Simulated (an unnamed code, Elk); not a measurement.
Core levels of Ag

```xyz
4
Lattice="2.8862 0.0000 0.0000 -1.4431 2.4995 0.0000 0.0000 0.0000 10.0000" Properties=species:S:1:pos:R:3 pbc="T T T"
Ag    0.0000    1.6663    2.5000
Ag    1.4431    0.8332    7.5000
Ag    0.0000    0.0000    0.0000
Ag    0.0000    0.0000    5.0000
```

Atoms are numbered in the order listed.

The conventional cell has a = 2.886 Å, b = 2.886 Å, c = 10.000 Å, α = 90.00°, β = 90.00°, γ = 120.00°. Around Ag (atom 1) lie 12 Ag at 2.89 to 3.00 Å. Ag (atom 3) has 12 Ag at 2.89 to 3.00 Å as nearest neighbours.

The cell comes from COD entry 1509194, which wasn't checked; take it as a given geometry.

All numbers below come from DFT, PBE, all-electron APW+lo, Dirac cores, scalar-relativistic bands (Elk 11.2.3 with local patches).

Settings: a Γ-centred 13×13×4 k mesh, Fermi–Dirac smearing of 0.0544 eV, R·Kmax = 8 on the mean sphere radius, lmax = 10, no spin polarisation; the unnamed code's LAPW agrees with Elk's plain run of this crystal in finding no gap (where the two part, Elk's levels and gaps are left out).

Levels are Kohn–Sham eigenvalues in eV below the Fermi level. Cores are solved by the Dirac equation on point nuclei, without Breit or QED terms; the bands are scalar-relativistic. These are initial-state values: measured binding energies are usually larger (except deep s levels of the heaviest atoms), while splittings and shifts carry over better.

Ag1 (sphere radius 2.51 bohr, 45.73 e inside): 1s 25313.2, 2s 3723.7, 2p1/2 3460.1, 2p3/2 3284.8, 3s 680.30, 3p1/2 575.47, 3p3/2 544.52, 3d3/2 359.01, 3d5/2 352.78
Ag3 (sphere radius 2.51 bohr, 45.73 e inside): 1s 25313.2, 2s 3723.7, 2p1/2 3460.1, 2p3/2 3284.8, 3s 680.30, 3p1/2 575.47, 3p3/2 544.52, 3d3/2 359.01, 3d5/2 352.78

Question: What are the spin–orbit splittings of the core shells of Ag1?

Answer: 2p 175.3 eV, 3p 31.0 eV, 3d 6.2 eV.

Shifts from these values (positive: deeper below the Fermi level) under changes of the run:

```csv
change,Ag1 1s (eV),Ag1 3d5/2 (eV),Ag3 1s (eV),Ag3 3d5/2 (eV)
volume scaled by 0.96,+0.09,+0.10,+0.09,+0.10
volume scaled by 0.99,+0.02,+0.03,+0.02,+0.03
volume scaled by 1.02,-0.04,-0.05,-0.04,-0.05
volume scaled by 1.06,-0.12,-0.14,-0.12,-0.14
volume scaled by 0.94,+0.14,+0.16,+0.14,+0.16
volume scaled by 0.98,+0.04,+0.05,+0.04,+0.05
volume scaled by 1.01,-0.02,-0.02,-0.02,-0.02
volume scaled by 1.04,-0.08,-0.10,-0.08,-0.10
```

Wall times with 4 atoms in the input: unnamed code, 1.9 min, on one thread of Arm Neoverse N1 or Arm Neoverse V1 (where recorded). The unnamed code was a development build.
